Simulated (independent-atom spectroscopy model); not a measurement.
MgCuAs: photoelectron survey

Material: MgCuAs, density 5.524 g/cm³ (from a cell in the Crystallography Open Database). Simulated without chemical shifts from Dirac-Slater cross sections, dipole angular factors and TPP-2M paths; analyser transmission is flat. The TPP-2M gap parameter is set to 0, which shortens the paths if the solid is an insulator. At this photon energy non-dipole terms are ignored and TPP-2M is extrapolated. Listed are full shells bound by more than 14 eV, with kinetic energy above 150 eV and area above 1 % of the strongest (a doublet is listed only if both partners pass the cuts on binding and kinetic energy, and then whole if its stronger partner passes 1 %); Auger lines and the 2s levels of N, O and F are left out, and shallow levels are bands in real solids.

Conditions: photon energy 5414.7 eV, 90° between source and analyser.

```csv
binding energy (eV),assignment,relative intensity
41.7,As 3d,2.4
75.1,Cu 3p3/2,7.8
77.3,Cu 3p1/2,4.2
88.6,Mg 2s,4.1
122.5,Cu 3s,13.3
141.2,As 3p3/2,15.5
146.2,As 3p1/2,8.4
204.7,As 3s,20.0
932.7,Cu 2p3/2,56.1
952.3,Cu 2p1/2,30.0
1096.7,Cu 2s,77.4
1303.0,Mg 1s,57.2
1323.6,As 2p3/2,99.2
1359.1,As 2p1/2,53.3
1527.0,As 2s,100.0
```

**Question.** How do the shares of the listed intensity compare with the atomic fractions?

**Answer.** As: 54.4 % of the intensity, 33.3 % of the atoms; Cu: 34.4 % of the intensity, 33.3 % of the atoms; Mg: 11.2 % of the intensity, 33.3 % of the atoms. Subshell cross sections and mean free paths differ from peak to peak.
